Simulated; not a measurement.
Runs of the program on KNiF3. It takes space group Pm-3m (No. 221, cubic). The conventional cell has a = 4.000 Å, b = 4.000 Å, c = 4.000 Å, α = 90.00°, β = 90.00°, γ = 90.00°. Ni (site symmetry m-3m) has 6 F at 2.00 Å as nearest neighbours. Around K (site symmetry m-3m) lie 12 F at 2.83 Å. Around F (site symmetry 4/mmm) lie 2 Ni at 2.00 Å.

| task | level | cutoff (eV) | basis error allowed | gap on the mesh (eV) | pressure (GPa) | moment (μB) |
| --- | --- | --- | --- | --- | --- | --- |
| band structure | LDA | 393 | 0.002 eV/atom | - | -5.5 | (a) |
| band structure | r2SCAN | 393 | 0.002 eV/atom | 2.74 | 0.5 | 2.00 |
| band structure | PBEsol | 393 | 0.002 eV/atom | 0.60 | 0.1 | 2.00 |
| single point | PBEsol | 425 | 0.001 eV/atom | 0.60 | 0.1 | 2.00 |

Alike in all rows: potentials or basis all-electron LAPW, scalar-relativistic; spin collinear, ferromagnetic start; cell as given; k mesh 7 × 7 × 7; smearing fermi-dirac 0.05 eV.

Task: Estimate the missing entries.

Result: (a) 1.92.

Caveats: a cell with one magnetic atom can't hold antiferromagnetic order, which such compounds often take; the mesh misses the band edges, which the band path finds closer together (some runs); semilocal functionals often make such compounds metallic where correlation or magnetic order opens a gap, which also shifts bond lengths (some runs); an odd mesh through Γ misses points on the zone boundary, where band edges often lie (some runs).

Not every run made on this cell is shown here.

Wall times with 5 atoms in the input: PBEsol single point, 33 s; PBEsol band structure, 38 s; LDA band structure, 46 s; r2SCAN band structure, 67 s. They ran on 4 threads of Intel Xeon at 2.5 GHz (Skylake/Cascade Lake). Launch command: `dft run input.yaml --threads 4 --pin off --max-ram 14336MiB --backend cpu --events-out ev --progress --plain --runs-dir out`. Each time covers all that its run computed. The hosts were shared, and the program was a development build.
